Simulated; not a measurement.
# Defect calculation, host SnO$_{2}$

Computed with DFT PBE, scalar-relativistic, plane waves, PAW. (420 eV cutoff, 2×2×2 k-mesh, shifted by half a step, Gaussian smearing of 0.01 eV, collinear spin in charge -1 alone)

Host crystal, relaxed:

```
Sn O
1.0
     4.82652    0.00000    0.00000
     0.00000    4.82837    0.00000
     0.00000    0.00000    3.23817
Sn O
2 4
Cartesian
  2.4133 2.4142 1.6191
  0.0000 0.0000 0.0000
  1.4793 1.4807 0.0000
  3.8926 0.9335 1.6191
  0.9339 3.8949 1.6191
  3.3472 3.3477 0.0000
```

Supercell of 48 atoms, rows in host cell vectors: 1 -1 -2; 1 1 2; -1 -1 2. Atoms relax at the host's cell, keeping the symmetry that the supercell leaves at the site. The cell is small, so energies carry finite-size errors of tenths of an eV. The host's Kohn–Sham gap is 0.68 eV. Atoms are taken from and returned to the elements' standard states. Charged cells are corrected for image charges with the computed static dielectric tensor (mean 13.0) and aligned with the host's potential at far atoms (alignment terms reach 0.52 eV; the program doubts the alignment in some charges, where it is up to 0.52 eV). No band-filling term is added, and the Fermi level counts from the host's valence band top.

The defect is a foreign atom on a Sn site at (0.500, 0.500, 0.500) of the host cell.

| charge | E_f at the valence band top (eV) | over the neutral state (eV) | moment (μB) | largest move (Å) | atoms near the site |
| --- | --- | --- | --- | --- | --- |
| 0 | 1.74 | 0.00 | 0.00 | 0.03 | 2 O at 2.09 Å, 4 O at 2.10 Å |
| -1 | 1.66 | -0.08 | 1.00 | 0.03 | 6 O at 2.10 Å |
| -2 | 2.06 | 0.32 | 0.00 | 0.05 | 6 O at 2.11 Å |

Among the charges computed the stable one is -1 at the valence band top, changing to -2 at 0.40 eV. In charge 0 the extra carrier would gain by moving to a band edge of the host, so it isn't bound in the gap.

Q: Which element is it? Judge by the nearest distance in charge 0 and covalent radii.
A. Mg
B. F
C. Ga
D. Sr
E. Y

A: A. The nearest neighbour is O at 2.09 Å, and the summed covalent radii with O are 1.23 Å for F, 1.88 Å for Ga, 2.07 Å for Mg, 2.61 Å for Sr, 2.56 Å for Y, so Mg fits best. Bonds can miss such sums by a tenth of an ångström or more.

Timing: 7 of the runs behind this (inputs of 2 to 48 atoms) needed 5.3 s to 3.1 min of wall time each (median 39 s), on 1 to 4 threads of Arm Neoverse V1 (where recorded). Of these: PBE single point, 14 s on 4 threads; PBE relaxation (3 runs), 76 s to 3.1 min each on 4 threads. Launch command of the longest: `dft run input.yaml --threads 4 --pin off --max-ram 6144MiB --backend cpu --events-out ev --progress --plain --runs-dir out`. The times give a sense of scale, and aren't a controlled comparison. Some machines were shared with other jobs. The program was a development build.
